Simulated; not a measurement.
**WSe2: relaxing cell and atoms and elastic constants, part 1 of 2**

Aim: for WSe2, 2 runs in a chain (relaxing cell and atoms and elastic constants).

Program: an electronic-structure code. Level of theory: DFT PBE+D3(BJ), scalar-relativistic, plane waves, PAW. These are calculated values, not measurements.

**Measured values to compare with.**

“Random anion distribution in MSxSe2−x (M = Mo, W) crystals and nanosheets”, 2018, pmc:9078701 quotes, for a bulk crystal of WSe2: lattice constant a 3.282 ± 0.001 Å; lattice constant c 12.96 ± 0.01 Å.

The runs below are set against these values where they give the same quantity.

## Step 1: The starting structure

Symmetry: P6_3/mmc, No. 194, hexagonal system. The conventional cell has a = 3.290 Å, b = 3.290 Å, c = 12.970 Å, α = 90.00°, β = 90.00°, γ = 120.00°. W (site symmetry -6m2) has 6 Se at 2.53 Å as nearest neighbours. Se (site symmetry 3m) is surrounded by 3 W at 2.53 Å.

Structure file:

```
CELL_PARAMETERS angstrom
3.29000 0.00000 0.00000
-1.64500 2.84922 0.00000
0.00000 0.00000 12.97000
ATOMIC_POSITIONS crystal
W 0.33333 0.66667 0.25000
W 0.66667 0.33333 0.75000
Se 0.33333 0.66667 0.62100
Se 0.66667 0.33333 0.12100
Se 0.33333 0.66667 0.87900
Se 0.66667 0.33333 0.37900
```

The structure rests on an entry of the Crystallography Open Database; cell or positions may have been set otherwise for this series.

## Step 2: Relaxing cell and atoms: WSe2, no spin

The input, input.yaml:

```yaml
crystal:
  lattice:
    - [3.2899984505, 0.0, 0.0]
    - [-1.6449992252, 2.8492222365, 0.0]
    - [0.0, 0.0, 12.97]
  atoms:
    - { symbol: W, position: [0.3333333333, 0.6666666667, 0.25] }
    - { symbol: W, position: [0.6666666667, 0.3333333333, 0.75] }
    - { symbol: Se, position: [0.3333333333, 0.6666666667, 0.621] }
    - { symbol: Se, position: [0.6666666667, 0.3333333333, 0.121] }
    - { symbol: Se, position: [0.3333333333, 0.6666666667, 0.879] }
    - { symbol: Se, position: [0.6666666667, 0.3333333333, 0.379] }
scf:
  occupations: { method: fixed }
output:
  forces: true
  stress: true
  eigenvalues: true
  write_density: true
  write_potential: true
  elf: true
  volumetric_format: npy
hamiltonian:
  xc: pbe
  dispersion: d3bj
relax:
  f_tol: 0.001
  max_steps: 60
  cell: { stress_tol: 0.03 }
kpoints:
  mp_grid: { grid: [12, 12, 3] }
```

Run with:

```sh
$ dft run input.yaml --threads 16 --pin off --max-ram 24576MiB --backend cpu --events-out ev --progress --plain --runs-dir out
```

Output:

```text
Warning: RAYON_NUM_THREADS=16 ignored (pool sized by the plan → 16); use --threads N
Engine: dft, aarch64-unknown-linux-gnu
Pseudopotentials: kind: paw
Pseudopotential: W, paw, valence charge 14, recommended cutoff 420 eV (normal), W.paw
Pseudopotential: Se, paw, valence charge 16, recommended cutoff 420 eV (normal), Se.paw
Functional definition: PBE
  parameter kappa = 0.804
  parameter beta = 0.06672455060314922
  exchange = pbe_x(kappa = kappa, mu = beta*pi^2/3)
  correlation = pbe_c(beta = beta)
Crystal: 6 atoms, lattice volume = 121.580 Å³
Basis set: ecut = 420 eV, 2419 PW (Γ), exchange–correlation on 48×48×180 points (8 copies of the dense FFT grid, shifted against one another)
Bands: 56, of which v1, the nominal top of the filled ones, is band 46 counted from 1 (45 counted from 0)
Symmetry: 24 space group operations
Space group: P63/mmc (ITA 194), of the structure as read, at distance tolerance 5.0e-5 Å
k-points: 38 of 432
Non-local potential: W, projectors of the file, l = 0: 3, l = 1: 2, l = 2: 2, l = 3: 1
Non-local potential: Se, projectors of the file, l = 0: 2, l = 1: 2, l = 2: 3, l = 3: 1
PAW form: soft (Blöchl's): semilocal exchange-correlation on the pseudo side does not see the compensation charge
PAW one-centre angular grid: W, 590 points (default); XC on 64 Gauss nodes
PAW one-centre angular grid: Se, 590 points (default); XC on 64 Gauss nodes
Initial density: superposition of atomic densities (neutral atoms: chi_scale 0, normalization atom), corrected by the library's trained network
Initial wavefunctions: pseudopotential atomic-orbital guess
Functional: x = pbe(κ = 0.804, μ = 0.2195149727645171), c = pbe(β = 0.06672455060314922)
SCF iter   1: F=—  HF=-42651.988084 eV  |F-HF|=—  |Δ(HF+E_count)|=         —  Δρ=4.32e-3  dr2=5.48e-3  ethr=1.77e-3  ⟨swp⟩=4.9  Hψ=6722  notcnv=0  defer=267
preconditioner: auto → Resta (q_TF=auto, 2.604 Å⁻¹)  ε∞=6.0  [insulator: Δε(μ)=0.971 eV  Ē_g=8.998 eV  n_scr=40 (ndim 8)  ℏωp=20.2 eV  f_vac=0.044  ε∞_Penn≈6.0]
SCF iter   2: F=—  HF=-42651.996824 eV  |F-HF|=—  |Δ(HF+E_count)|=   8.74e-3  Δρ=2.51e-3  dr2=1.82e-3  ethr=5.95e-6  ⟨swp⟩=2.0  Hψ=3669  notcnv=0  defer=304
SCF iter   3: F=—  HF=-42652.001136 eV  |F-HF|=—  |Δ(HF+E_count)|=   4.31e-3  Δρ=4.37e-4  dr2=5.50e-4  ethr=1.97e-6  ⟨swp⟩=2.0  Hψ=2790  notcnv=0  defer=304
SCF iter   4: F=—  HF=-42652.001073 eV  |F-HF|=—  |Δ(HF+E_count)|=   6.32e-5  Δρ=8.70e-5  dr2=4.63e-6  ethr=5.98e-7  ⟨swp⟩=2.7  Hψ=3646  notcnv=0  defer=156
SCF iter   5: F=—  HF=-42652.001054 eV  |F-HF|=—  |Δ(HF+E_count)|=   1.98e-5  Δρ=3.29e-5  dr2=6.62e-7  ethr=5.04e-9  ⟨swp⟩=2.7  Hψ=3752  notcnv=0  defer=100
SCF iter   6: F=-42652.001056 eV  HF=-42652.001056 eV  |F-HF|=3.17e-8  |Δ(HF+E_count)|=   2.12e-6  Δρ=5.86e-6  dr2=5.88e-8  ethr=1.09e-10  ⟨swp⟩=16.0  Hψ=17250  notcnv=0
SCF 1 converged in 6 iterations: F = -42652.001056 eV  dr2 = 5.88e-8
  Residual-converged pass: ⟨swp⟩=1.1  Hψ=2283  notcnv=0  max |occ|·‖R‖ = 7.0e-9 eV (tolerance 1.0e-8 eV)  dr2=5.88e-8  dr2_onsite=2.50e-8  max |Δocc| = 0.0e0
relax step   1: F+E_penalty+E_count = -42652.00105569 eV  Δ(F+E_penalty+E_count) = +0.000e0 eV  max|allowed force component| = 1.741e-1 eV/Å  Δτ_max = 0.0000 Å  P = -0.089 GPa  Ω = 121.580 Å³  (6 SCF iters, dr2 threshold 1.00e-7 eV, accepted)
Crystal: 6 atoms, lattice volume = 114.055 Å³
Basis set: ecut = 420 eV, 2287 PW (Γ), exchange–correlation on 48×48×180 points (8 copies of the dense FFT grid, shifted against one another)
Initial density: handed on by an earlier stage of this run
Initial wavefunctions: those handed on with the density
iter 1 solved again at ethr=1.03e-4 eV; its pass at ethr=3.10e-3 eV (dr2=9.51e-2 eV) is discarded
SCF iter   1: F=—  HF=-42651.963602 eV  |F-HF|=—  |Δ(HF+E_count)|=         —  Δρ=6.67e-3  dr2=9.53e-2  ethr=1.03e-4  ⟨swp⟩=1.1  Hψ=9831  notcnv=0  defer=259
preconditioner: auto → Resta (q_TF=auto, 2.632 Å⁻¹)  ε∞=6.3  [insulator: Δε(μ)=0.746 eV  Ē_g=9.068 eV  n_scr=40 (ndim 8)  ℏωp=20.9 eV  f_vac=0.014  ε∞_Penn≈6.3]
SCF iter   2: F=—  HF=-42651.948515 eV  |F-HF|=—  |Δ(HF+E_count)|=   1.51e-2  Δρ=3.82e-3  dr2=1.63e-2  ethr=1.03e-4  ⟨swp⟩=2.0  Hψ=2497  notcnv=0  defer=290
SCF iter   3: F=—  HF=-42651.945653 eV  |F-HF|=—  |Δ(HF+E_count)|=   2.86e-3  Δρ=1.39e-3  dr2=5.06e-3  ethr=1.77e-5  ⟨swp⟩=2.2  Hψ=2818  notcnv=0  defer=299
SCF iter   4: F=—  HF=-42651.945252 eV  |F-HF|=—  |Δ(HF+E_count)|=   4.00e-4  Δρ=5.20e-4  dr2=3.31e-4  ethr=5.50e-6  ⟨swp⟩=2.0  Hψ=2628  notcnv=0  defer=303
SCF iter   5: F=—  HF=-42651.945322 eV  |F-HF|=—  |Δ(HF+E_count)|=   7.01e-5  Δρ=1.13e-4  dr2=2.61e-5  ethr=3.60e-7  ⟨swp⟩=2.0  Hψ=3720  notcnv=0  defer=101
SCF iter   6: F=—  HF=-42651.945316 eV  |F-HF|=—  |Δ(HF+E_count)|=   6.65e-6  Δρ=6.72e-5  dr2=7.53e-6  ethr=2.83e-8  ⟨swp⟩=2.0  Hψ=3706  notcnv=0  defer=114
SCF iter   7: F=-42651.945324 eV  HF=-42651.945324 eV  |F-HF|=1.03e-7  |Δ(HF+E_count)|=   8.20e-6  Δρ=1.42e-5  dr2=2.70e-7  ethr=6.52e-10  ⟨swp⟩=14.0  Hψ=17318  notcnv=0
SCF 2 converged in 7 iterations: F = -42651.945324 eV  dr2 = 2.70e-7
relax step   2: F+E_penalty+E_count = -42651.94532393 eV  Δ(F+E_penalty+E_count) = +5.573e-2 eV  max|allowed force component| = 4.517e-1 eV/Å  Δτ_max = 0.0998 Å  P = +0.942 GPa  Ω = 114.055 Å³  energy of the carried Pulay correction = +1.422e-3 eV  (7 SCF iters, dr2 threshold 6.00e-7 eV, rejected (line search))
Crystal: 6 atoms, lattice volume = 119.491 Å³
Basis set: ecut = 420 eV, 2347 PW (Γ), exchange–correlation on 48×48×180 points (8 copies of the dense FFT grid, shifted against one another)
iter 1 solved again at ethr=5.94e-5 eV; its pass at ethr=3.10e-3 eV (dr2=5.46e-2 eV) is discarded
SCF iter   1: F=—  HF=-42652.022044 eV  |F-HF|=—  |Δ(HF+E_count)|=         —  Δρ=4.73e-3  dr2=5.43e-2  ethr=5.94e-5  ⟨swp⟩=1.1  Hψ=9862  notcnv=0  defer=261
preconditioner: auto → Resta (q_TF=auto, 2.612 Å⁻¹)  ε∞=6.1  [insulator: Δε(μ)=0.931 eV  Ē_g=9.006 eV  n_scr=40 (ndim 8)  ℏωp=20.4 eV  f_vac=0.038  ε∞_Penn≈6.1]
SCF iter   2: F=—  HF=-42652.013517 eV  |F-HF|=—  |Δ(HF+E_count)|=   8.53e-3  Δρ=2.67e-3  dr2=9.11e-3  ethr=5.90e-5  ⟨swp⟩=2.0  Hψ=2498  notcnv=0  defer=299
SCF iter   3: F=—  HF=-42652.012066 eV  |F-HF|=—  |Δ(HF+E_count)|=   1.45e-3  Δρ=9.82e-4  dr2=2.82e-3  ethr=9.90e-6  ⟨swp⟩=2.1  Hψ=2681  notcnv=0  defer=304
SCF iter   4: F=—  HF=-42652.011897 eV  |F-HF|=—  |Δ(HF+E_count)|=   1.69e-4  Δρ=3.79e-4  dr2=2.09e-4  ethr=3.06e-6  ⟨swp⟩=2.0  Hψ=2655  notcnv=0  defer=304
SCF iter   5: F=—  HF=-42652.011967 eV  |F-HF|=—  |Δ(HF+E_count)|=   7.04e-5  Δρ=9.86e-5  dr2=2.04e-5  ethr=2.28e-7  ⟨swp⟩=2.0  Hψ=3700  notcnv=0  defer=98
SCF iter   6: F=—  HF=-42652.011980 eV  |F-HF|=—  |Δ(HF+E_count)|=   1.29e-5  Δρ=5.39e-5  dr2=5.24e-6  ethr=2.22e-8  ⟨swp⟩=2.0  Hψ=3702  notcnv=0  defer=98
SCF iter   7: F=—  HF=-42652.011989 eV  |F-HF|=—  |Δ(HF+E_count)|=   9.23e-6  Δρ=1.20e-5  dr2=1.84e-7  ethr=5.69e-9  ⟨swp⟩=2.0  Hψ=3495  notcnv=0  defer=98
SCF iter   8: F=—  HF=-42652.011989 eV  |F-HF|=—  |Δ(HF+E_count)|=   1.43e-7  Δρ=3.02e-6  dr2=1.32e-8  ethr=2.00e-10  ⟨swp⟩=2.0  Hψ=3708  notcnv=0  defer=98
SCF iter   9: F=—  HF=-42652.011989 eV  |F-HF|=—  |Δ(HF+E_count)|=   2.81e-8  Δρ=6.88e-7  dr2=6.79e-10  ethr=1.43e-11  ⟨swp⟩=2.1  Hψ=2717  notcnv=0  defer=98
SCF iter  10: F=—  HF=-42652.011989 eV  |F-HF|=—  |Δ(HF+E_count)|=   1.19e-9  Δρ=1.54e-7  dr2=3.32e-11  ethr=1.00e-12  ⟨swp⟩=2.0  Hψ=2696  notcnv=0  defer=98
SCF iter  11: F=-42652.011989 eV  HF=-42652.011989 eV  |F-HF|=7.28e-12  |Δ(HF+E_count)|=  7.28e-12  Δρ=3.42e-8  dr2=2.29e-12  ethr=1.00e-12  ⟨swp⟩=11.9  Hψ=11609  notcnv=0
SCF 3 converged in 11 iterations: F = -42652.011989 eV  dr2 = 2.29e-12
relax step   3: F+E_penalty+E_count = -42652.01198943 eV  Δ(F+E_penalty+E_count) = -1.093e-2 eV  max|allowed force component| = 9.100e-3 eV/Å  Δτ_max = 0.0308 Å  P = -0.178 GPa  Ω = 119.491 Å³  energy of the carried Pulay correction = +3.858e-4 eV  (11 SCF iters, accepted)
[... 10 lines left out ...]
relax step   4: F+E_penalty+E_count = -42652.01232848 eV  Δ(F+E_penalty+E_count) = -3.390e-4 eV  max|allowed force component| = 9.901e-3 eV/Å  Δτ_max = 0.0048 Å  P = -0.057 GPa  Ω = 119.088 Å³  energy of the carried Pulay correction = +4.611e-4 eV  (5 SCF iters, dr2 threshold 2.03e-7 eV, accepted)
[... 8 lines left out ...]
relax step   5: F+E_penalty+E_count = -42652.01234492 eV  Δ(F+E_penalty+E_count) = -1.644e-5 eV  max|allowed force component| = 1.789e-3 eV/Å  Δτ_max = 0.0002 Å  P = -0.009 GPa  Ω = 119.061 Å³  energy of the carried Pulay correction = +4.660e-4 eV  (4 SCF iters, dr2 threshold 2.09e-8 eV, accepted)
[... 8 lines left out ...]
relax step   6: F+E_penalty+E_count = -42652.01234535 eV  Δ(F+E_penalty+E_count) = -4.290e-7 eV  max|allowed force component| = 2.070e-5 eV/Å  Δτ_max = 0.0001 Å  P = +0.000 GPa  Ω = 119.061 Å³  energy of the carried Pulay correction = +4.661e-4 eV  (5 SCF iters, dr2 threshold 2.00e-10 eV, accepted)
Initial wavefunctions: pseudopotential atomic-orbital guess (no wavefunctions were taken with the density)
iter 1 solved again at ethr=3.84e-8 eV; its pass at ethr=3.10e-3 eV (dr2=3.53e-5 eV) is discarded
SCF iter   1: F=—  HF=-42652.011855 eV  |F-HF|=—  |Δ(HF+E_count)|=         —  Δρ=3.63e-5  dr2=2.30e-7  ethr=3.84e-8  ⟨swp⟩=3.7  Hψ=11995  notcnv=0  defer=300
preconditioner: auto → Resta (q_TF=auto, 2.614 Å⁻¹)  ε∞=6.1  [insulator: Δε(μ)=0.894 eV  Ē_g=9.012 eV  n_scr=40 (ndim 8)  ℏωp=20.4 eV  f_vac=0.028  ε∞_Penn≈6.1]
SCF iter   2: F=—  HF=-42652.011876 eV  |F-HF|=—  |Δ(HF+E_count)|=   2.11e-5  Δρ=1.91e-5  dr2=6.93e-8  ethr=2.50e-10  ⟨swp⟩=2.2  Hψ=3737  notcnv=0  defer=160
SCF iter   3: F=—  HF=-42652.011876 eV  |F-HF|=—  |Δ(HF+E_count)|=   3.22e-8  Δρ=4.31e-6  dr2=7.52e-9  ethr=7.54e-11  ⟨swp⟩=2.0  Hψ=3754  notcnv=0  defer=161
SCF iter   4: F=—  HF=-42652.011876 eV  |F-HF|=—  |Δ(HF+E_count)|=  3.42e-10  Δρ=9.11e-7  dr2=7.71e-10  ethr=8.17e-12  ⟨swp⟩=2.7  Hψ=3635  notcnv=0  defer=161
SCF iter   5: F=—  HF=-42652.011876 eV  |F-HF|=—  |Δ(HF+E_count)|=  1.46e-11  Δρ=2.68e-7  dr2=3.45e-11  ethr=1.00e-12  ⟨swp⟩=2.0  Hψ=2263  notcnv=0  defer=161
SCF iter   6: F=-42652.011876 eV  HF=-42652.011876 eV  |F-HF|=7.28e-12  |Δ(HF+E_count)|=  7.28e-12  Δρ=3.24e-8  dr2=1.00e-12  ethr=1.00e-12  ⟨swp⟩=12.3  Hψ=11736  notcnv=0
SCF 7 converged in 6 iterations: F = -42652.011876 eV  dr2 = 1.00e-12
relax step   7: F+E_penalty+E_count = -42652.01187568 eV  Δ(F+E_penalty+E_count) = +4.697e-4 eV  max|allowed force component| = 7.862e-5 eV/Å  Δτ_max = 0.0000 Å  P = +0.000 GPa  Ω = 119.061 Å³  stress off target by 3.48e-4 GPa  SCF on the basis re-selected at this cell (its energy is not comparable with the rows above)  (6 SCF iters)
basis re-selected at this cell: Δ(F+E_penalty+E_count) = +4.697e-4 eV, ΔP = +0.000 GPa vs the last step (what re-selecting the basis moved, of the pressure what is left beyond the Pulay correction that the steps carried, after the strain that the cell walked since its last selection, with what the two solves' SCF thresholds leave and, on support functions, any second-order correction that the steps lacked; it is no measure of the basis error at this ecutwfc). This SCF's stress stands 3.48e-4 GPa from its target on what of the cell is left free (relax.cell.stress_tol is 3.00e-2 GPa) and its largest allowed force component is 7.86e-5 eV/Å (relax.f_tol is 1.00e-3 eV/Å): within both
SCF converged after 6 iterations
Free energy (F): -42652.011876 eV
Harris-Foulkes:  -42652.011876 eV  (|F-HF|=7.28e-12)
Internal energy: -42652.011876 eV  (E = F + TS)
E sigma→0 (E₀):  -42652.011876 eV
Fermi energy:    13.352832 eV
--- Per-component energies (eV) ---
  E_band       = -1648.764850
  E_kinetic    = 1379.912664
  E_local      = -11075.700703  (includes V_loc(G=0)·N_el)
  E_nonlocal   = -2379.681172
  E_hartree    = 5338.416412
  E_xc         = -953.513500
  E_vxc        = -874.210920  (∫ρ·V_xc dr)
  E_paw        = -24771.119605  (= ΣΔE_a)
  E_vpaw       = 624.084939  (= ΣTr[D̂ρ^β])
  E_aug_tail   = -0.002511  (compensation charges beyond the density's cutoff)
  E_ewald      = -10187.469321
  E_disp       = -2.854140  (pairwise vdW)
  E_smearing   = -0.000000  (= −TS)
  E_closure    = -0.000000  (closes the sum)
  Σ components = -42652.011876   (vs F -42652.011876, Δ=0.00e0)
--- Forces (eV/Å), atoms counted from 1 ---
  atom   1  W      0.00000000    -0.00000000     0.00000000
  atom   2  W     -0.00000000     0.00000000    -0.00000000
  atom   3  Se     0.00000000    -0.00000000    -0.00007862
  atom   4  Se    -0.00000000     0.00000000    -0.00007862
  atom   5  Se     0.00000000    -0.00000000     0.00007862
  atom   6  Se    -0.00000000     0.00000000     0.00007862
  max |Σ_I F_I| component: 6.94e-18 eV/Å
--- Stress (GPa, compression-positive) ---
        0.000113       0.000000       0.000000
        0.000000       0.000113       0.000000
        0.000000       0.000000       0.000348
  P = ⅓ Tr σ = 0.0002 GPa (0.002 kbar)
--- Band table (eV; the first three rows and the last of 38) ---
  k-point 0: bands = ["-60.9076", "-60.9076", "-34.5206", "-34.5206", "-34.5205", "-34.5205", "-34.5200", "-34.5200", "-34.5199", "-34.5199", "-34.4936", "-34.4936", "-34.4931", "-34.4931", "-34.4925", "-34.4925", "-34.4920", "-34.4920", "-34.4825", "-34.4821", "-34.4805", "-34.4801", "-25.2007", "-25.2007", "-25.0586", "-25.0586", "-25.0586", "-25.0586", "-2.0007", "-1.6821", "-0.8710", "-0.3490", "6.0860", "7.3601", "9.5577", "10.7174", "10.7174", "10.7397", "10.7397", "11.8267", "11.8267", "11.8977", "11.8977", "12.1565", "12.3935", "13.3528", "15.9846", "15.9846", "16.0324", "16.0324", "16.0498", "16.0498", "16.2932", "16.2932", "17.9164", "18.5968"]
  k-point 1: bands = ["-60.9076", "-60.9076", "-34.5206", "-34.5206", "-34.5205", "-34.5205", "-34.5200", "-34.5200", "-34.5200", "-34.5200", "-34.4935", "-34.4935", "-34.4933", "-34.4933", "-34.4923", "-34.4923", "-34.4921", "-34.4921", "-34.4824", "-34.4822", "-34.4804", "-34.4802", "-25.2007", "-25.2007", "-25.0586", "-25.0586", "-25.0586", "-25.0586", "-1.9403", "-1.7883", "-0.7166", "-0.4631", "6.3298", "6.9302", "10.1567", "10.7228", "10.7228", "10.7339", "10.7339", "11.2521", "11.8444", "11.8444", "11.8800", "11.8800", "12.9558", "13.2685", "15.9826", "15.9826", "15.9914", "15.9914", "16.1391", "16.1391", "16.2457", "16.2457", "18.1110", "18.4509"]
  k-point 2: bands = ["-60.9068", "-60.9068", "-34.5205", "-34.5204", "-34.5203", "-34.5202", "-34.5201", "-34.5200", "-34.5197", "-34.5196", "-34.4936", "-34.4936", "-34.4932", "-34.4932", "-34.4927", "-34.4925", "-34.4922", "-34.4921", "-34.4824", "-34.4820", "-34.4803", "-34.4800", "-25.1974", "-25.1974", "-25.0750", "-25.0750", "-25.0624", "-25.0624", "-1.8942", "-1.5766", "-0.8100", "-0.3005", "6.2235", "7.4961", "9.4668", "10.3886", "10.4261", "10.8154", "10.8470", "11.3503", "11.6411", "11.7206", "11.8210", "12.1874", "12.5450", "13.1675", "15.7520", "15.8018", "15.8455", "15.8788", "15.8874", "16.1371", "16.1739", "16.2591", "18.5353", "19.1081"]
  k-point 37: bands = ["-60.8954", "-60.8954", "-34.5187", "-34.5187", "-34.5175", "-34.5175", "-34.5174", "-34.5174", "-34.5172", "-34.5172", "-34.4955", "-34.4952", "-34.4945", "-34.4945", "-34.4936", "-34.4934", "-34.4934", "-34.4933", "-34.4800", "-34.4800", "-34.4777", "-34.4777", "-25.2395", "-25.2395", "-25.2129", "-25.2129", "-25.1440", "-25.1440", "0.5034", "0.5034", "0.5845", "0.5845", "7.5037", "7.6226", "7.6531", "7.6531", "8.5234", "8.6932", "8.9642", "8.9642", "9.8297", "9.8297", "10.6322", "10.6322", "12.9247", "13.0678", "14.7284", "14.7284", "15.3948", "16.0444", "16.4880", "16.4880", "17.7585", "17.7585", "19.2339", "19.4848"]
--- Relaxed structure (6 steps of the walk, 5 accepted, 1 SCFs on fresh bases) ---
  F+E_penalty+E_count = -42652.01187568 eV   max|allowed force component| = 7.862e-5 eV/Å   (the final SCF, on the basis selected at the relaxed cell)
  cell:  # Å, volume = 119.0606 Å³
    - [3.2790365305007647, -2.8771416169995107e-11, 4.26448844617906e-35]
    - [-1.6395182652254656, 2.839728935365235, -3.055307697895512e-35]
    - [1.0508841438980663e-34, -4.20189521027575e-35, 12.786297953540293]
  atoms:
    - { symbol: W, position: [0.33333333333333337, 0.6666666666666669, 0.25] }
    - { symbol: W, position: [0.6666666666666667, 0.3333333333333334, 0.7500000000000001] }
    - { symbol: Se, position: [0.33333333333333337, 0.6666666666666669, 0.6182757301819015] }
    - { symbol: Se, position: [0.6666666666666667, 0.3333333333333334, 0.11827573018190159] }
    - { symbol: Se, position: [0.33333333333333337, 0.6666666666666669, 0.8817242698180986] }
    - { symbol: Se, position: [0.6666666666666667, 0.3333333333333334, 0.38172426981809837] }
```

Wall time 19 s (16 threads of Arm Neoverse N1, shared host); peak memory 1 GiB.

The steps of the relaxation:

| step | E - E(step 1) (eV/cell) | largest force component (eV/Å) | pressure (GPa) | volume (Å³) |
| --- | --- | --- | --- | --- |
| 1 | 0.0000 | 0.1741 | -0.09 | 121.58 |
| 2 | 0.0557 | 0.4517 | 0.94 | 114.06 |
| 3 | -0.0109 | 0.0091 | -0.18 | 119.49 |
| 4 | -0.0113 | 0.0099 | -0.06 | 119.09 |
| 5 | -0.0113 | 0.0018 | -0.01 | 119.06 |
| 6 | -0.0113 | 0.0000 | 0.00 | 119.06 |
| 7 | -0.0108 | 0.0001 | 0.00 | 119.06 |

Step 1 is the start. Step 7 repeats the geometry before it on a plane-wave basis chosen anew for that cell, so its energy need not be comparable with the rows above. Step 2 was tried and not accepted.

|  | before | after | change |
| --- | --- | --- | --- |
| a (Å) | 3.290 | 3.279 | -0.3 % |
| b (Å) | 3.290 | 3.279 | -0.3 % |
| c (Å) | 12.970 | 12.786 | -1.4 % |
| volume (Å³/atom) | 20.26 | 19.84 | -2.1 % |
| shortest distance (Å) | 2.531 | 2.534 | +0.1 % |
| space group (0.01 Å) | P6_3/mmc | P6_3/mmc | same |

Forces and stress were held to the start's 24 operations: a distortion of lower symmetry was not tested.

Density in a lattice plane of the grid's cell (edges 3.28 and 12.79 Å, at 0.333 of the third edge), which holds W and Se.

Ten even steps from ' ' (0.05 e/Å³) to '@' (23.72 e/Å³):
```
            
            
            
        ..  
      ......
        ..  
            
            
            
            
            
      ..@@..
        ==  
            
            
            
        ==  
      ..@@..
            
            
```
Columns run along the first of these edges and rows up along the second, over one cell in 6 and 20 even steps from the bottom left corner. Atoms in the plane (fractional): W at (0.67, 0.75), Se at (0.67, 0.12), Se at (0.67, 0.38).

ELF in the same plane.

Ten even steps from ' ' (0.03) to '@' (0.88):
```
++##++      
##%%##--..--
######--::--
::++--==##==
::--::##  ##
::++--==##==
######--::--
##%%##--..--
++##++      
      ..==..
++  ++@@@@@@
##..####--%%
##::####==##
::..--******
::==::....::
::..--******
##::####==##
##..####--%%
++  ++@@@@@@
      ..==..
```
Columns run along the first of these edges and rows up along the second, over one cell in 6 and 20 even steps from the bottom left corner. Atoms in the plane (fractional): W at (0.67, 0.75), Se at (0.67, 0.12), Se at (0.67, 0.38).

Both are smooth fields of the valence electrons: close to the nuclei they are not physical.

Maxima of ELF outside the ion cores: 0.89 beside Se, off the lines to its neighbours, 0.9 Å from Se; 0.79 on the Se–W line, 0.8 Å from Se; 0.51 between the atoms, 1.9 Å from W.

(Continued in part 2 of 2.)
